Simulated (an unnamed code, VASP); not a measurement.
## GeSe: VASP beside the unnamed code

The input INCAR:

```
PREC = Accurate
ENCUT = 520
EDIFF = 1E-6
ISMEAR = 0
SIGMA = 0.01
LREAL = False
LASPH = True
NELM = 60
ALGO = Normal
ISIF = 2
LWAVE = False
LCHARG = False
GGA = PE
NBANDS = 17
```

Contents of KPOINTS:

```
regular mesh
0
Gamma
  5 5 5
```

File POSCAR:

```
GeSe
1.0
    0.0000000000      2.8454115803      2.8454115803
    2.8454115803      0.0000000000      2.8454115803
    2.8454115803      2.8454115803      0.0000000000
Ge Se
1 1
Direct
    0.0000000000      0.0000000000      0.0000000000
    0.5000000000      0.5000000000      0.5000000000
```

Input for the unnamed code:

```yaml
crystal:
  lattice:
    - [0.0, 2.8454115802963917, 2.8454115802963917]
    - [2.8454115802963917, 0.0, 2.8454115802963917]
    - [2.8454115802963917, 2.8454115802963917, 0.0]
  atoms:
    - { symbol: Ge, position: [0.0, 0.0, 0.0] }
    - { symbol: Se, position: [0.5, 0.5, 0.5] }
basis:
  ecutwfc: 550.0
kpoints:
  mp_grid:
    grid: [5, 5, 5]
hamiltonian:
  xc: pbe
scf:
  occupations:
    method: fixed
output:
  stress: true
```

Measurements of this composition are mostly on another form, of space group No. 62.

Alike in both runs: task single point; functional PBE; k mesh 5 × 5 × 5; no spin polarisation.

|  | VASP | unnamed code |
| --- | --- | --- |
| version | VASP 6.6.1 | unnamed code |
| potentials or method | VASP PAW PBE potentials, release 64 (Ge_d, Se) | plane waves, PAW |
| plane-wave cutoff (eV) | 520 | 550 |
| occupations | gaussian, width 0.01 eV | fixed |
| valence electrons in the cell | 20 | 30 |

```tsv
	VASP	unnamed code	unnamed code less VASP
pressure (GPa)	-0.9	-0.9	+0.02
```

The two sets of potentials don't hold the same shells in valence.
